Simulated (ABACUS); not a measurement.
The system is ZrGeSe.

```
CELL_PARAMETERS angstrom
3.69000 0.00000 0.00000
0.00000 3.69000 0.00000
0.00000 0.00000 8.24000
ATOMIC_POSITIONS crystal
Zr 0.50000 0.00000 0.73200
Zr 0.00000 0.50000 0.26800
Se 0.50000 0.00000 0.38200
Se 0.00000 0.50000 0.61800
Ge 0.50000 0.50000 0.00000
Ge 0.00000 0.00000 0.00000
```

| Item | Value |
| --- | --- |
| Program | ABACUS 3.10.1 |
| Task | single point |
| Functional | PBE |
| Potentials or basis | PseudoDojo NC SR 0.4.1 PBE standard |
| Cutoff | 1184 eV |
| Density cutoff | 4735 eV |
| Basis | plane waves |
| k mesh | 7 × 7 × 4 |
| Occupations | fermi-dirac, width 0.05 eV |
| Spin | no spin polarisation |

On this cell: pressure 4.4 GPa; largest force 0.444 eV/Å; band gap on the k mesh none (metal or under the smearing width).

The same run follows on a disturbed copy (atoms moved at random, drawn with an rms of 0.05 Å):

```xyz
6
Lattice="3.6900 0.0000 0.0000 0.0000 3.6900 0.0000 0.0000 0.0000 8.2400" Properties=species:S:1:pos:R:3 pbc="T T T"
Zr    1.8733    0.0151    6.0242
Zr   -0.0337    1.8042    2.1855
Se    1.8485    0.0011    3.0940
Se   -0.0063    1.8652    5.1334
Ge    1.8293    1.8399   -0.0103
Ge    0.0179    0.0066   -0.0580
```

**Question.** What does the disturbed cell give?

**Answer.** The energy (extrapolated to zero smearing) moves by +6.3 meV/atom; pressure 4.8 GPa; largest force 0.706 eV/Å; band gap on the k mesh none (metal or under the smearing width).

Forces in eV/Å, atoms in the order of the input:
```
Zr  -0.255 -0.033  0.330
Zr   0.286  0.384 -0.519
Se  -0.235 -0.222  0.292
Se   0.225 -0.078 -0.473
Ge   0.087  0.107  0.020
Ge  -0.107 -0.158  0.350
```

Stress tensor (GPa, compression positive):
```
 5.47  0.07 -0.02
 0.07  5.03  0.21
-0.02  0.21  3.92
```

Caveats: there are fewer bands than atomic start orbitals, so a level may be missed at k points of high symmetry.

Of two timed runs behind this (PBE single point; inputs of 6 atoms), the shorter took 81 s of wall time and the longer 4.9 min, on 4 MPI ranks of Intel Xeon Platinum 8488C (Sapphire Rapids). Launch command: `OMP_NUM_THREADS=1 mpirun -np 4 abacus > log`. The hosts were shared, so the times are rough.
